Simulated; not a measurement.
**Al2O3: how the energy converges with the cutoff**

Al2O3, P1, a = 5.955 Å, b = 6.009 Å, c = 6.001 Å, α, β, γ = 28.3°, 29.4°, 29.2°. The program: LDA, PAW, cutoff varied, Γ-centred 10×10×10 mesh on 5 atoms, Gaussian smearing 0.02 eV; no spin polarisation. Single points at one geometry with displaced atoms, the cutoff alone changed; ΔE is the energy at zero smearing over the run at 600 eV. The runs up to 350 eV lie under the cutoff recommended for these PAW datasets.

| cutoff (eV) | ΔE (meV/atom) |
| --- | --- |
| 200 | 4237.04 |
| 250 | 1211.58 |
| 300 | 310.57 |
| 350 | 69.07 |
| 420 | ? |

Task: Assume ΔE falls exponentially with the cutoff, fit y = ln ΔE against x, the cutoff in eV, to the other rows, and predict the missing value.

Result: y = 8.352, 7.100, 5.738, 4.235. Means x = 275.0, y = 6.3563; Σ(Δx)² = 12500, ΣΔxΔy = -342.8; the slope is their ratio. y = 13.90 − 0.02743 x, a factor of ten per 84 eV. At 420 eV this gives ΔE = 10.80 meV/atom. The run gave 5.14, a ratio of 2.10. Between neighbouring rows the decay runs from a factor of ten per 62 eV to one per 92 eV, so one exponential is only a rough guide.

This form isn't the usual stable structure of the compound.

7 further runs of this set didn't finish or converge.

Run times: 6 of the runs behind this (LDA single point; inputs of 5 atoms) took 17 to 63 s of wall time each (median 29 s), on one thread of Arm Neoverse V1. Launch command: `dft run input.yaml --threads 1 --pin off --max-ram 2560MiB --backend cpu --events-out ev --progress --plain --runs-dir out`. The hosts were shared, and the program was a development build.
